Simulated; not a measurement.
The system is YbGe2Ru2.

```
Yb Ru Ge
1.0
    -2.10150    2.10150    4.88150
     2.10150   -2.10150    4.88150
     2.10150    2.10150   -4.88150
Yb Ru Ge
1 2 2
Direct
  0.00000 0.00000 0.00000
  0.25000 0.75000 0.50000
  0.75000 0.25000 0.50000
  0.62500 0.62500 0.00000
  0.37500 0.37500 0.00000
```

* Program: an electronic-structure code
* Task: relaxation of cell and atoms
* Functional: PBEsol
* Potentials or basis: built-in PAW
* Cutoff: 420 eV (not typed: the program's choice for these potentials)
* k mesh: 9 × 9 × 9
* Occupations: fermi-dirac, width 0.05 eV
* Spin: collinear spin, ferromagnetic start
* Starting moments: [1.0, 1.0, 1.0, 0.0, 0.0] μB

At the start: volume 17.25 Å³/atom.

**Question.** How do energy, volume and symmetry change on relaxing?

**Answer.** It ends after 7 steps and the volume is 17.37 Å³/atom (+0.7 %); space group I4/mmm (No. 139, to 0.05 Å); moment 0.00 μB per cell.

Step by step:
| step | energy change (eV) | largest force (eV/Å) | volume (Å³) |
| --- | --- | --- | --- |
| 1 | 0.0000 | 0.8005 | 86.23 |
| 2 | -0.0373 | 0.1826 | 86.33 |
| 3 | -0.0402 | 0.0450 | 86.85 |
| 4 | -0.0403 | 0.0016 | 86.80 |
| 5 | -0.0405 | 0.0015 | 86.80 |
| 6 | -0.0405 | 0.0006 | 86.83 |
| 7 | -0.0405 | 0.0005 | 86.83 |

Final structure:
```
CELL_PARAMETERS angstrom
-2.09300 2.09300 4.95537
2.09300 -2.09300 4.95537
2.09300 2.09300 -4.95537
ATOMIC_POSITIONS crystal
Yb 0.00000 0.00000 0.00000
Ru 0.25000 0.75000 0.50000
Ru 0.75000 0.25000 0.50000
Ge 0.62869 0.62869 0.00000
Ge 0.37131 0.37131 0.00000
```

Caveat: the plane-wave basis is chosen anew once the cell has moved, so the energies of steps on either side of that aren't comparable; without U or exact exchange the f levels are misplaced, which can close gaps and shift moments and volumes; the PAW data sets come from PBE, with cores solved anew for the run's functional, which leaves a small shift of forces and pressure; the starting moments weren't kept.

Cost: the PBEsol cell relaxation behind this (5 atoms in its input) took 4.8 min of wall time on 2 threads of Arm Neoverse V2, with a peak memory of 0.79 GiB. Command: `dft run input.yaml --threads 2 --pin off --max-ram 5632MiB --backend cpu --events-out ev --progress --plain --runs-dir out`. The host was shared with other jobs. The program was a development build.
